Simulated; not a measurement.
## O-17 nuclear quadrupole resonance in Na₃MgPCO₇

Cell: a Materials Project structure (computed, not necessarily an observed phase), taken as it stands.

Space group P2_1 (No. 4); a = 5.3034, b = 6.5848, c = 9.0202 Å, β = 90.29°.

```csv
site,Wyckoff,site symmetry,x,y,z
Na1,2a,1,0.0005,0.5116,0.0046
Na2,2a,1,0.4531,0.8103,0.1671
Na3,2a,1,0.5012,0.5144,0.4890
Mg,2a,1,0.0164,0.2557,0.2941
P,2a,1,0.9778,0.7595,0.3469
C,2a,1,0.4902,0.2594,0.1529
O13,2a,1,0.3204,0.2586,0.0478
O14,2a,1,0.7306,0.2503,0.1183
O15,2a,1,0.0736,0.9454,0.2540
O16,2a,1,0.0430,0.5653,0.2560
O17,2a,1,0.4216,0.2649,0.2902
O18,2a,1,0.6908,0.7769,0.3702
O19,2a,1,0.1197,0.7530,0.4988
```

One atom of each set is listed.

The numbers come from a DFT calculation (r2SCAN, plane waves and PAW, scalar-relativistic, 500 eV cutoff, Γ-centred 5×4×3 k-points, Fermi–Dirac smearing 0.02 eV).

O-17: I = 5/2, Q = -25.58 mb (year-2017 value). Static lattice, zero field.

Q: Predict the zero-field O-17 lines of each site.

A: For I = 5/2 and η = 0 the lines are 3|C_Q|/20 and twice that; η pulls their ratio below 2. At large η the states mix, and weaker lines appear at sums of the main ones; lines under 5 % of the strongest are left out.

```tsv
site	atoms	V_zz (10²¹ V/m²)	C_Q (MHz)	η	line frequencies (MHz)
O13	2	12.61	-7.80	0.88	1.91, 2.10, 4.01
O14	2	13.02	-8.05	0.62	1.63, 2.27
O15	2	9.05	-5.59	0.19	0.873, 1.67
O16	2	9.05	-5.60	0.20	0.876, 1.66
O17	2	12.53	-7.75	0.88	1.89, 2.09, 3.98
O18	2	8.60	-5.32	0.02	0.798, 1.60
O19	2	9.22	-5.70	0.15	0.877, 1.70
```

At O15, O16 and O18 V_zz points along its shortest bond, to P (within 4°) in each case. At O14 V_zz points along its shortest bond, to C (within 2°). At O19 V_zz points along the shorter of its two bonds, to P (within 5°).

At this cell the principal stresses reach 5 GPa in size with r2SCAN, which can matter for small gradients. The largest force is 0.9 eV/Å, so the atoms aren't at the calculated equilibrium and relaxing them would move these values.

Cost: the run behind this (26 atoms in its input) took 4.6 min of wall time on one thread of Arm Neoverse V1. Launch command: `dft run input.yaml --threads 1 --pin off --max-ram 2560MiB --backend cpu --events-out ev --progress --plain --runs-dir out`. The host was shared, and the program was a development build.
